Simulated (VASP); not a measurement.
**SrTe: single point with PBEsol**

Crystal: SrTe.

```
Sr Te
1.0
     4.08792    0.00000    0.00000
     0.00000    4.08792    0.00000
     0.00000    0.00000    4.08792
Sr Te
1 1
Direct
  0.00000 0.00000 0.00000
  0.50000 0.50000 0.50000
```

The cell comes from a database or a generator and needn't be the stable form of this composition.

```yaml
Program: VASP 6.6.1
Task: single point
Functional: PBEsol
Potentials_or_basis: VASP PAW PBE potentials, release 64 (Sr_sv, Te)
Cutoff: 520 eV
k_mesh: 8 × 8 × 8
Occupations: gaussian, width 0.03 eV
Spin: no spin polarisation
Dipole_correction: no
Further_INCAR_settings: ALGO = Normal; EDIFF = 1e-06; NBANDS = 15
```

The pressure is -1.7 GPa and the band gap on the k mesh is 0.38 eV, direct.

Levels at points of the mesh, in eV from the valence-band top:
| k point | band 6 | band 7 | band 8 | band 9 | band 10 | band 11 |
| --- | --- | --- | --- | --- | --- | --- |
| (0.00, 0.00, 0.00) | -0.73 | -0.73 | -0.73 | 0.85 | 0.85 | 1.56 |
| (0.50, 0.00, 0.00) | -4.31 | -0.96 | -0.96 | 1.77 | 4.03 | 4.88 |
| (0.50, 0.50, 0.00) | -2.99 | -2.99 | 0.00 | 0.38 | 2.79 | 3.04 |
| (0.50, 0.50, 0.50) | -3.28 | -3.28 | -3.28 | 3.26 | 3.26 | 3.26 |

Run time: 12 s on 1 thread of Intel(R) Xeon(R) 6975P-C (Granite Rapids) (shared host), peak memory 0.19 GiB.

Caveat: the PAW data sets were made with another functional, which shifts forces and pressure a little; spin-orbit coupling is left out, which moves the levels of the heavy elements. A k mesh can miss the band edges.
